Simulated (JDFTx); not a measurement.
# BaC2 (I4/mmm) in JDFTx: equation of state

How stiff is BaC2 in PBEsol, and what volume does it want? The cell is scaled to several volumes.

Everything below comes from runs of JDFTx 1.7.0 (patched build). Logs are shortened: lines on timing, memory, paths and dates and some standing lists are left out, and cuts for length are marked. The log counts tension as positive stress, the text compression.

## (1) Starting point

Symmetry: I4/mmm, No. 139, tetragonal system. The conventional cell has a = 4.407 Å, b = 4.407 Å, c = 7.269 Å, α = 90.00°, β = 90.00°, γ = 90.00°. Ba (site symmetry 4/mmm) is surrounded by 10 C at 3.00 to 3.18 Å. C (site symmetry 4mm) is surrounded by 1 C at 1.26 Å.

The cell comes from a database or a generator and needn't be the stable form of this composition.

## (2) Equation of state, PBEsol, 22.12 Å³/atom (volume scaled by 0.94)

The input, BaC2.in:

```
lattice \
   -4.0790467114     4.0790467114     4.0790467114 \
    4.0790467114    -4.0790467114     4.0790467114 \
    6.7279897578     6.7279897578    -6.7279897578
coords-type Lattice
ion Ba     0.0000000000     0.0000000000     0.0000000000 1
ion C      0.4129920000     0.4129920000     0.0000000000 1
ion C      0.5870080000     0.5870080000     0.0000000000 1

ion-species pseudo/Ba.upf
ion-species pseudo/C.upf
elec-cutoff 41 328
elec-ex-corr gga-PBEsol
kpoint-folding 9 9 9
elec-smearing Fermi 0.0018374661
elec-n-bands 15
electronic-SCF nIterations 100 energyDiffThreshold 1e-09
electronic-minimize nIterations 30 energyDiffThreshold 1e-7
forces-output-coords Cartesian

dump-name run.$VAR
dump End Ecomponents EigStats BandEigs Kpoints Forces Stress ElecDensity Dtot KEdensity
```

Potentials or basis: PseudoDojo-SR-PBEsol-0.4.1-standard with smoothed tails.

The run is started by

```bash
$ jdftx -c 1 -i BaC2.in -o BaC2.out
```

Log:

```text
*************** JDFTx 1.7.0 (patched build) ***************

Input parsed successfully to the following command list (including defaults):
[... the input with its defaults ...]

---------- Setting up symmetries ----------

Non-trivial transmission matrix:
[   1   0   0  ]
[   0   1   0  ]
[   1   1   1  ]
with reduced lattice vectors:
[      0.000000      8.158093      4.079047  ]
[      8.158093      0.000000      4.079047  ]
[      0.000000      0.000000     -6.727990  ]

Found 16 point-group symmetries of the bravais lattice
Found 16 space-group symmetries with basis
Applied RMS atom displacement 0 bohrs to make symmetries exact.

---------- Initializing the Grid ----------
R =
[     -4.07905      4.07905      4.07905  ]
[      4.07905     -4.07905      4.07905  ]
[      6.72799      6.72799     -6.72799  ]
unit cell volume = 447.778
G =
[ -1.27919e-17   0.770178   0.466944  ]
[   0.770178 -1.27919e-17   0.466944  ]
[   0.770178   0.770178 -9.98303e-18  ]
Minimum fftbox size, Smin = [  76  76  76  ]
Chosen fftbox size, S = [  80  80  80  ]

---------- Initializing tighter grid for wavefunction operations ----------
R =
[     -4.07905      4.07905      4.07905  ]
[      4.07905     -4.07905      4.07905  ]
[      6.72799      6.72799     -6.72799  ]
unit cell volume = 447.778
G =
[ -1.27919e-17   0.770178   0.466944  ]
[   0.770178 -1.27919e-17   0.466944  ]
[   0.770178   0.770178 -9.98303e-18  ]
Minimum fftbox size, Smin = [  52  52  52  ]
Chosen fftbox size, S = [  54  54  54  ]

---------- Exchange Correlation functional ----------
Initalized PBEsol GGA exchange.
Initalized PBEsol GGA correlation.

---------- Setting up pseudopotentials ----------
Width of ionic core gaussian charges (only for fluid interactions / plotting) set to 0

Reading pseudopotential file 'pseudo/Ba.upf':
  'Ba' pseudopotential, 'PBESOL' functional
  Generated using ONCVPSP code by D. R. Hamann
  10 valence electrons, 3 orbitals, 6 projectors, 1001 radial grid points, with lMax = 2
    5S    l: 0   occupation:  2.0   eigenvalue: -1.238581
    5P    l: 1   occupation:  6.0   eigenvalue: -0.688736
    6S    l: 0   occupation:  2.0   eigenvalue: -0.119319
  Core radius for overlap checks: 2.08 bohrs.

Reading pseudopotential file 'pseudo/C.upf':
  'C' pseudopotential, 'PBESOL' functional
  Generated using ONCVPSP code by D. R. Hamann
  4 valence electrons, 2 orbitals, 4 projectors, 1001 radial grid points, with lMax = 1
    2S    l: 0   occupation:  2.0   eigenvalue: -0.501565
    2P    l: 1   occupation:  2.0   eigenvalue: -0.192331
  Core radius for overlap checks: 1.21 bohrs.

Initialized 2 species with 3 total atoms.

Folded 1 k-points by 9x9x9 to 729 k-points.

---------- Setting up k-points, bands, fillings ----------
Reduced to 75 k-points under symmetry.
Computing the number of bands and number of electrons
Calculating initial fillings.
nElectrons:  18.000000   nBands: 15   nStates: 75

----- Setting up reduced wavefunction bases (one per k-point) -----
average nbasis = 5615.022 , ideal nbasis = 5614.776

---------- Setting up ewald sum ----------
Optimum gaussian width for ewald sums = 2.530561 bohr.
Real space sum over 1573 unit cells with max indices [  5  5  6  ]
Reciprocal space sum over 3375 terms with max indices [  7  7  7  ]

---------- Allocating electronic variables ----------
Initializing wave functions:  linear combination of atomic orbitals
Note: number of bands (15) exceeds available atomic orbitals (13)
Ba pseudo-atom occupations:   s ( 2 2 )  p ( 6 )
C pseudo-atom occupations:   s ( 2 )  p ( 2 )
	FillingsUpdate:  mu: +0.365741429  nElectrons: 18.000000
LCAOMinimize: Iter:   0  F: -36.9408462909151325  |grad|_K:  2.344e-03  alpha:  1.000e+00
	FillingsUpdate:  mu: +0.325569280  nElectrons: 18.000000
LCAOMinimize: Iter:   1  F: -36.9805766854222853  |grad|_K:  1.393e-04  alpha:  7.578e-01  linmin:  2.786e-01  cgtest: -8.317e-01
LCAOMinimize: 	Bad step direction: g.d > 0.
[... 7 lines of inner loops ...]
LCAOMinimize: Iter:   4  F: -36.9806908529013256  |grad|_K:  6.432e-07  alpha:  9.344e-01  linmin:  4.369e-03  cgtest: -4.326e-02
	FillingsUpdate:  mu: +0.327155110  nElectrons: 18.000000
LCAOMinimize: Iter:   5  F: -36.9806908559067793  |grad|_K:  8.375e-08  alpha:  8.637e-01  linmin: -3.120e-04  cgtest:  2.610e-02
LCAOMinimize: Converged (|Delta F|<1.000000e-06 for 2 iters).

-------- Electronic minimization -----------
Will mix electronic density at each iteration.
	FillingsUpdate:  mu: +0.327155110  nElectrons: 18.000000
	FillingsUpdate:  mu: +0.241255918  nElectrons: 18.000000
SCF: Cycle:  0   F: -37.118099857985278   dF: -1.374e-01   |Residual|: 1.934e-01   |deigs|: 2.149e-01
	FillingsUpdate:  mu: +0.224612844  nElectrons: 18.000000
SCF: Cycle:  1   F: -37.137261234741871   dF: -1.916e-02   |Residual|: 8.030e-02   |deigs|: 2.069e-02
	FillingsUpdate:  mu: +0.217414305  nElectrons: 18.000000
SCF: Cycle:  2   F: -37.140815505946790   dF: -3.554e-03   |Residual|: 1.514e-02   |deigs|: 8.046e-03
	FillingsUpdate:  mu: +0.218848675  nElectrons: 18.000000
SCF: Cycle:  3   F: -37.140882703091101   dF: -6.720e-05   |Residual|: 4.827e-03   |deigs|: 2.125e-03
	FillingsUpdate:  mu: +0.218497029  nElectrons: 18.000000
SCF: Cycle:  4   F: -37.140904519658974   dF: -2.182e-05   |Residual|: 1.751e-03   |deigs|: 1.708e-03
	FillingsUpdate:  mu: +0.218589629  nElectrons: 18.000000
SCF: Cycle:  5   F: -37.140905545671806   dF: -1.026e-06   |Residual|: 5.935e-04   |deigs|: 4.100e-04
	FillingsUpdate:  mu: +0.218720379  nElectrons: 18.000000
SCF: Cycle:  6   F: -37.140905841439555   dF: -2.958e-07   |Residual|: 3.487e-04   |deigs|: 2.221e-04
	FillingsUpdate:  mu: +0.218703479  nElectrons: 18.000000
SCF: Cycle:  7   F: -37.140905945851252   dF: -1.044e-07   |Residual|: 7.889e-05   |deigs|: 2.144e-04
	FillingsUpdate:  mu: +0.218704183  nElectrons: 18.000000
SCF: Cycle:  8   F: -37.140905973137187   dF: -2.729e-08   |Residual|: 4.814e-05   |deigs|: 1.778e-04
	FillingsUpdate:  mu: +0.218708294  nElectrons: 18.000000
SCF: Cycle:  9   F: -37.140905982742353   dF: -9.605e-09   |Residual|: 2.997e-05   |deigs|: 2.333e-04
	FillingsUpdate:  mu: +0.218711763  nElectrons: 18.000000
SCF: Cycle: 10   F: -37.140905986059735   dF: -3.317e-09   |Residual|: 1.099e-05   |deigs|: 2.538e-04
	FillingsUpdate:  mu: +0.218713037  nElectrons: 18.000000
SCF: Cycle: 11   F: -37.140905986984450   dF: -9.247e-10   |Residual|: 3.752e-06   |deigs|: 1.020e-04
	FillingsUpdate:  mu: +0.218712549  nElectrons: 18.000000
SCF: Cycle: 12   F: -37.140905987376080   dF: -3.916e-10   |Residual|: 5.383e-06   |deigs|: 1.698e-04
SCF: Converged (|Delta E|<1.000000e-09 for 2 iters).

Setting wave functions to eigenvectors of Hamiltonian

# Stress tensor in Cartesian coordinates [Eh/a0^3]:
[ -3.62518e-06            0            0  ]
[            0 -3.62518e-06            0  ]
[            0            0  -0.00023222  ]

# Ionic positions in lattice coordinates:
ion Ba   0.000000000000000   0.000000000000000   0.000000000000000 1
ion C   0.412992000000000   0.412992000000000   0.000000000000000 1
ion C   0.587008000000000   0.587008000000000   0.000000000000000 1

# Forces in Cartesian coordinates:
force Ba   0.000000000000000   0.000000000000000   0.000000000000000 1
force C  -0.000000000000001   0.000000000000000  -0.037775010802153 1
force C   0.000000000000000  -0.000000000000001   0.037775010802153 1

# Energy components:
   Eewald =      -30.4815590424977856
       EH =        6.2556237259401106
     Eloc =      -22.6272666709728547
      Enl =        3.0752000406467817
      Exc =      -10.7930082614535685
 Exc_core =        2.9422523226099240
       KE =       14.4878519008277991
-------------------------------------
     Etot =      -37.1409059848995895
       TS =        0.0000000024764882
-------------------------------------
        F =      -37.1409059873760796

IonicMinimize: Iter:   0  F: -37.140905987376080  |grad|_K:  1.781e-02
IonicMinimize: None of the convergence criteria satisfied after 0 iterations.

#--- Lowdin population analysis ---
# oxidation-state Ba +1.618
# oxidation-state C -0.693 -0.693

Dumping 'run.eigStats' ...
	eMin: -0.761049 at state 0 ( [ +0.000000 +0.000000 +0.000000 ] spin 0 )
	HOMO: +0.190280 at state 38 ( [ +0.111111 +0.444444 -0.444444 ] spin 0 )
	mu  : +0.218713
	LUMO: +0.241666 at state 4 ( [ +0.000000 +0.000000 +0.444444 ] spin 0 )
	eMax: +0.529551 at state 31 ( [ +0.111111 +0.222222 +0.333333 ] spin 0 )
	HOMO-LUMO gap: +0.051386
	Optical gap  : +0.082063 at state 27 ( [ +0.111111 +0.111111 +0.333333 ] spin 0 )
Done!
[note: mu as printed may lie anywhere between the filled and the empty levels]
```

Run time: 5.6 min. Hardware: 1 thread of Arm Neoverse V2, shared host; peak memory 0.42 GiB.

What came out:

```
Free energy            : -1010.6555 eV
Pressure               : 2.3 GPa
Largest force          : 1.942 eV/Å
Band gap on the k mesh : 1.40 eV, indirect (least direct gap 2.23 eV)
Loewdin charges        : Ba +1.62; C -0.69 e
```

Caveat: this release of the barium file is off; spin-orbit coupling is left out, which moves the levels of the heavy elements; an odd mesh through Γ misses points on the zone boundary, where band edges often lie; forces of over 1 eV/Å show positions far from the minimum, so gaps and moduli don't describe the material at rest.

## (3) Equation of state, PBEsol, 22.59 Å³/atom (volume scaled by 0.96)

Changes to BaC2.in since step 2:

```diff
@@ -1,5 +1,5 @@
 lattice \
-   -4.0790467114     4.0790467114     4.0790467114 \
-    4.0790467114    -4.0790467114     4.0790467114 \
-    6.7279897578     6.7279897578    -6.7279897578
+   -4.1077733389     4.1077733389     4.1077733389 \
+    4.1077733389    -4.1077733389     4.1077733389 \
+    6.7753715285     6.7753715285    -6.7753715285
 coords-type Lattice
@@ -21,2 +21,2 @@
 dump-name run.$VAR
-dump End Ecomponents EigStats BandEigs Kpoints Forces Stress ElecDensity Dtot KEdensity
+dump End Ecomponents EigStats BandEigs Kpoints Forces Stress
```

Potentials or basis: PseudoDojo-SR-PBEsol-0.4.1-standard with smoothed tails.

The run is started by

```bash
$ jdftx -c 1 -i BaC2.in -o BaC2.out
```

Log:

```text
*************** JDFTx 1.7.0 (patched build) ***************

Input parsed successfully to the following command list (including defaults):
[... the input with its defaults ...]

---------- Setting up symmetries ----------

Non-trivial transmission matrix:
[   1   0   0  ]
[   0   1   0  ]
[   1   1   1  ]
with reduced lattice vectors:
[      0.000000      8.215547      4.107773  ]
[      8.215547      0.000000      4.107773  ]
[      0.000000      0.000000     -6.775372  ]

Found 16 point-group symmetries of the bravais lattice
Found 16 space-group symmetries with basis
Applied RMS atom displacement 0 bohrs to make symmetries exact.

---------- Initializing the Grid ----------
R =
[     -4.10777      4.10777      4.10777  ]
[      4.10777     -4.10777      4.10777  ]
[      6.77537      6.77537     -6.77537  ]
unit cell volume = 457.305
G =
[ 2.22078e-17   0.764792   0.463678  ]
[   0.764792 2.22078e-17   0.463678  ]
[   0.764792   0.764792 1.80017e-17  ]
[... 109 lines left out ...]
# Stress tensor in Cartesian coordinates [Eh/a0^3]:
[  2.30414e-05            0            0  ]
[            0  2.30414e-05            0  ]
[            0            0 -0.000123622  ]

# Ionic positions in lattice coordinates:
ion Ba   0.000000000000000   0.000000000000000   0.000000000000000 1
ion C   0.412992000000000   0.412992000000000   0.000000000000000 1
ion C   0.587008000000000   0.587008000000000   0.000000000000000 1

# Forces in Cartesian coordinates:
force Ba   0.000000000000000   0.000000000000000   0.000000000000000 1
force C  -0.000000000000000  -0.000000000000000  -0.024960335655915 1
force C  -0.000000000000000  -0.000000000000000   0.024960335655915 1

# Energy components:
   Eewald =      -30.2683943129983355
       EH =        6.3322491850624827
     Eloc =      -22.8851009742821105
      Enl =        3.0820887623543647
      Exc =      -10.7760063296888582
 Exc_core =        2.9422520976661621
       KE =       14.4314940953312458
-------------------------------------
     Etot =      -37.1414174765550413
       TS =        0.0000000015131312
-------------------------------------
        F =      -37.1414174780681705

IonicMinimize: Iter:   0  F: -37.141417478068171  |grad|_K:  1.177e-02
IonicMinimize: None of the convergence criteria satisfied after 0 iterations.

#--- Lowdin population analysis ---
# oxidation-state Ba +1.615
# oxidation-state C -0.693 -0.693

Dumping 'run.eigStats' ...
	eMin: -0.770475 at state 0 ( [ +0.000000 +0.000000 +0.000000 ] spin 0 )
	HOMO: +0.182728 at state 38 ( [ +0.111111 +0.444444 -0.444444 ] spin 0 )
	mu  : +0.212261
	LUMO: +0.236197 at state 4 ( [ +0.000000 +0.000000 +0.444444 ] spin 0 )
	eMax: +0.517020 at state 31 ( [ +0.111111 +0.222222 +0.333333 ] spin 0 )
	HOMO-LUMO gap: +0.053469
	Optical gap  : +0.082873 at state 4 ( [ +0.000000 +0.000000 +0.444444 ] spin 0 )
Done!
[note: mu as printed may lie anywhere between the filled and the empty levels]
```

Run time: 5.8 min. Hardware: 1 thread of Arm Neoverse V2, shared host; peak memory 0.41 GiB.

What came out:

- Free energy: -1010.6695 eV
- Pressure: 0.8 GPa
- Largest force: 1.284 eV/Å
- Band gap on the k mesh: 1.45 eV, indirect (least direct gap 2.26 eV)
- Loewdin charges: Ba +1.61; C -0.69 e

Caveat: this release of the barium file is off; spin-orbit coupling is left out, which moves the levels of the heavy elements; an odd mesh through Γ misses points on the zone boundary, where band edges often lie; forces of over 1 eV/Å show positions far from the minimum, so gaps and moduli don't describe the material at rest.

## (4) Equation of state, PBEsol, 23.06 Å³/atom (volume scaled by 0.98)

Changes to BaC2.in since step 3:

```diff
@@ -1,5 +1,5 @@
 lattice \
-   -4.1077733389     4.1077733389     4.1077733389 \
-    4.1077733389    -4.1077733389     4.1077733389 \
-    6.7753715285     6.7753715285    -6.7753715285
+   -4.1361037053     4.1361037053     4.1361037053 \
+    4.1361037053    -4.1361037053     4.1361037053 \
+    6.8220997052     6.8220997052    -6.8220997052
 coords-type Lattice
```

The run is started by

```bash
$ jdftx -c 1 -i BaC2.in -o BaC2.out
```

Run time: 5.9 min. Hardware: 1 thread of Arm Neoverse V2, shared host; peak memory 0.42 GiB.

The run converged. Its results:

- Free energy: -1010.6701 eV
- Pressure: -0.7 GPa
- Largest force: 0.665 eV/Å
- Band gap on the k mesh: 1.51 eV, indirect (least direct gap 2.27 eV)
- Loewdin charges: Ba +1.61; C -0.69 e

Caveat: this release of the barium file is off; spin-orbit coupling is left out, which moves the levels of the heavy elements; an odd mesh through Γ misses points on the zone boundary, where band edges often lie.

## (5) Equation of state, PBEsol, 23.53 Å³/atom

Changes to BaC2.in since step 4:

```diff
@@ -1,5 +1,5 @@
 lattice \
-   -4.1361037053     4.1361037053     4.1361037053 \
-    4.1361037053    -4.1361037053     4.1361037053 \
-    6.8220997052     6.8220997052    -6.8220997052
+   -4.1640511999     4.1640511999     4.1640511999 \
+    4.1640511999    -4.1640511999     4.1640511999 \
+    6.8681963719     6.8681963719    -6.8681963719
 coords-type Lattice
```

The run is started by

```bash
$ jdftx -c 1 -i BaC2.in -o BaC2.out
```

Run time: 6.7 min. Hardware: 1 thread of Arm Neoverse V2, shared host; peak memory 0.43 GiB.

Results (log left out):

| Item | Value |
| --- | --- |
| Free energy | -1010.6587 eV |
| Pressure | -2.0 GPa |
| Largest force | 0.083 eV/Å |
| Band gap on the k mesh | 1.56 eV, indirect (least direct gap 2.28 eV) |
| Loewdin charges | Ba +1.61; C -0.69 e |

Caveat: this release of the barium file is off; spin-orbit coupling is left out, which moves the levels of the heavy elements; an odd mesh through Γ misses points on the zone boundary, where band edges often lie.

## (6) Equation of state, PBEsol, 24.00 Å³/atom (volume scaled by 1.02)

Changes to BaC2.in since step 5:

```diff
@@ -1,5 +1,5 @@
 lattice \
-   -4.1640511999     4.1640511999     4.1640511999 \
-    4.1640511999    -4.1640511999     4.1640511999 \
-    6.8681963719     6.8681963719    -6.8681963719
+   -4.1916285016     4.1916285016     4.1916285016 \
+    4.1916285016    -4.1916285016     4.1916285016 \
+    6.9136824416     6.9136824416    -6.9136824416
 coords-type Lattice
```

Potentials or basis: PseudoDojo-SR-PBEsol-0.4.1-standard with smoothed tails.

The run is started by

```bash
$ jdftx -c 1 -i BaC2.in -o BaC2.out
```

It took 6.8 min on 1 thread of Arm Neoverse V2, shared host; peak memory 0.43 GiB.

Results (log left out):

- Free energy: -1010.6365 eV
- Pressure: -3.1 GPa
- Largest force: 0.464 eV/Å
- Band gap on the k mesh: 1.60 eV, indirect (least direct gap 2.29 eV)
- Loewdin charges: Ba +1.61; C -0.69 e

Caveat: this release of the barium file is off; spin-orbit coupling is left out, which moves the levels of the heavy elements; an odd mesh through Γ misses points on the zone boundary, where band edges often lie.

## (7) Equation of state, PBEsol, 24.47 Å³/atom (volume scaled by 1.04)

Changes to BaC2.in since step 6:

```diff
@@ -1,5 +1,5 @@
 lattice \
-   -4.1916285016     4.1916285016     4.1916285016 \
-    4.1916285016    -4.1916285016     4.1916285016 \
-    6.9136824416     6.9136824416    -6.9136824416
+   -4.2188476312     4.2188476312     4.2188476312 \
+    4.2188476312    -4.2188476312     4.2188476312 \
+    6.9585777415     6.9585777415    -6.9585777415
 coords-type Lattice
```

The run is started by

```bash
$ jdftx -c 1 -i BaC2.in -o BaC2.out
```

Run time: 6.7 min. Hardware: 1 thread of Arm Neoverse V2, shared host; peak memory 0.44 GiB.

It converged, with:

| Quantity | Value |
| --- | --- |
| Free energy | -1010.6046 eV |
| Pressure | -4.2 GPa |
| Largest force | 0.978 eV/Å |
| Band gap on the k mesh | 1.64 eV, indirect (least direct gap 2.30 eV) |
| Loewdin charges | Ba +1.61; C -0.69 e |

Caveat: this release of the barium file is off; spin-orbit coupling is left out, which moves the levels of the heavy elements; an odd mesh through Γ misses points on the zone boundary, where band edges often lie.

## (8) Equation of state, PBEsol, 24.94 Å³/atom (volume scaled by 1.06)

Changes to BaC2.in since step 7:

```diff
@@ -1,5 +1,5 @@
 lattice \
-   -4.2188476312     4.2188476312     4.2188476312 \
-    4.2188476312    -4.2188476312     4.2188476312 \
-    6.9585777415     6.9585777415    -6.9585777415
+   -4.2457199966     4.2457199966     4.2457199966 \
+    4.2457199966    -4.2457199966     4.2457199966 \
+    7.0029010877     7.0029010877    -7.0029010877
 coords-type Lattice
```

The run is started by

```bash
$ jdftx -c 1 -i BaC2.in -o BaC2.out
```

Wall time 6.8 min (1 thread of Arm Neoverse V2, shared host); peak memory 0.44 GiB.

Results (log left out):

```yaml
Free_energy: -1010.5639 eV
Pressure: -5.1 GPa
Largest_force: 1.461 eV/Å
Band_gap_on_the_k_mesh: 1.68 eV, indirect (least direct gap 2.31 eV)
Loewdin_charges: Ba +1.61; C -0.69 e
```

Caveat: this release of the barium file is off; spin-orbit coupling is left out, which moves the levels of the heavy elements; an odd mesh through Γ misses points on the zone boundary, where band edges often lie; forces of over 1 eV/Å show positions far from the minimum, so gaps and moduli don't describe the material at rest.

## (9) Equation of state, PBEsol

Potentials or basis: PseudoDojo-SR-PBEsol-0.4.1-standard with smoothed tails.

No new run: the results of the series are fitted here.

Results:

- Equilibrium volume: 22.85 Å³/atom (rough: see the caveat)
- Bulk modulus at fixed shape and positions: 69 GPa (rough)

Energy against volume, from the lowest point:
| volume (Å³/atom) | energy (meV/atom) |
| --- | --- |
| 22.118 | 4.85 |
| 22.589 | 0.21 |
| 23.059 | 0.00 |
| 23.530 | 3.79 |
| 24.000 | 11.18 |
| 24.471 | 21.82 |
| 24.942 | 35.40 |

Caveat: this release of the barium file is off; the cell was scaled at fixed shape and fractional positions, which overstates the stiffness of a crystal with free parameters, most of all of layers and chains; the fit is rough or its minimum lies at the end of the range.
